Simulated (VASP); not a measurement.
Write the native input for VASP 6.6.1 that does the following.

```
Task                   : core levels
Functional             : LDA
Potentials or basis    : VASP PAW LDA potentials, release 64 (Al, O)
Cutoff                 : 520 eV
k mesh                 : 10 × 10 × 10
Occupations            : gaussian, width 0.02 eV
Spin                   : no spin polarisation
Further INCAR settings : ALGO = Fast; EDIFF = 1e-06
```

The structure of Al2O3 lies in POSCAR:

```
Al2O3
1.0
    1.5008432480      0.8665122532      5.7667137800
   -1.5008432480      0.8665122532      5.7667137800
    0.0000000000     -1.7330245065      5.7667137800
Al O
2 3
Direct
    0.3067396100      0.3067396100      0.3067396100
    0.8070612800      0.8070612800      0.8070612800
    0.1934948100      0.1934948100      0.1934948100
    0.4178758700      0.4178758700      0.4178758700
    0.9718274100      0.9718274100      0.9718274100
```

Measurements of this composition are mostly on another form, of space group No. 167.

The input as run:

INCAR

```
SYSTEM = Al2O3
PREC = Accurate
ENCUT = 520
EDIFF = 1E-6
ISMEAR = 0
SIGMA = 0.02
LREAL = .False.
LASPH = .True.
NELM = 60
ALGO = Fast
ISIF = 2
LWAVE = .False.
LCHARG = .False.
GGA = CA
ICORELEVEL = 1
```

KPOINTS

```
Automatic mesh
0
Gamma
  10 10 10
  0 0 0
```

Potentials or basis: VASP PAW LDA potentials, release 64 (Al, O).

Launch:

```sh
$ cat potpaw_LDA.64/Al/POTCAR potpaw_LDA.64/O/POTCAR > POTCAR
$ mpirun -np 1 vasp_std > vasp.out
```

Results of the run:

```json
{"Pressure": "-3.0 GPa", "Largest force": "0.020 eV/Å", "Band gap on the k mesh": "4.22 eV, direct"}
```

It took 2 min on 1 thread of Intel(R) Xeon(R) 6975P-C (Granite Rapids), with other jobs on the host, peak memory 0.27 GiB.
